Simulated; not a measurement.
**What spin–orbit coupling does to the bands of InTe**

```
In Te
1.0
     0.00000    2.88500    2.88500
     2.88500    0.00000    2.88500
     2.88500    2.88500    0.00000
In Te
1 1
Direct
  0.00000 0.00000 0.00000
  0.50000 0.50000 0.50000
```

Atom numbers follow the list: In1, Te2.

Conventional cell: a = 5.770 Å, b = 5.770 Å, c = 5.770 Å, α = 90.00°, β = 90.00°, γ = 90.00°. In (atom 1) is surrounded by 6 Te at 2.88 Å. Te (atom 2) has 6 In at 2.88 Å as nearest neighbours.

The cell comes from COD entry 1537681, which wasn't checked; take it as a given geometry.

Levels of theory: DFT, PBE, all-electron LAPW, scalar-relativistic; DFT, PBE, all-electron LAPW, Dirac equation with spin-orbit coupling.

The runs use a Γ-centred 10×10×10 k mesh, Fermi–Dirac smearing of 0.03 eV, basis error target 0.5 meV/atom, no spin polarisation.

Levels between -4 and 2 eV, each run counted from its own valence-band top where it has a gap, else its Fermi level. Scalar levels are listed once for both spins; with the coupling every spinor state is counted. Levels near the edges of the range can cross them.

Q: At Γ (0.000, 0.000, 0.000) the scalar-relativistic levels are -2.27 (×3), -1.40. What are they with spin–orbit coupling?

A: -2.92 (×2), -1.94 (×4), -1.37 (×2).

Q: At K (0.375, 0.375, 0.750) the scalar-relativistic levels are -3.75, -1.85. What are they with spin–orbit coupling?

A: -3.76 (×2), -1.83 (×2).

Q: At L (0.500, 0.500, 0.500) the scalar-relativistic levels are -1.85 (×2), 0.75, 1.42 (×2). What are they with spin–orbit coupling?

A: -2.16 (×2), -1.56 (×2), 0.72 (×2), 1.31 (×2), 1.57 (×2).

Of two timed runs behind this (inputs of 2 atoms), the shorter took 19 s of wall time and the longer 2.8 min, on one thread (processor not recorded). The program was a development build.
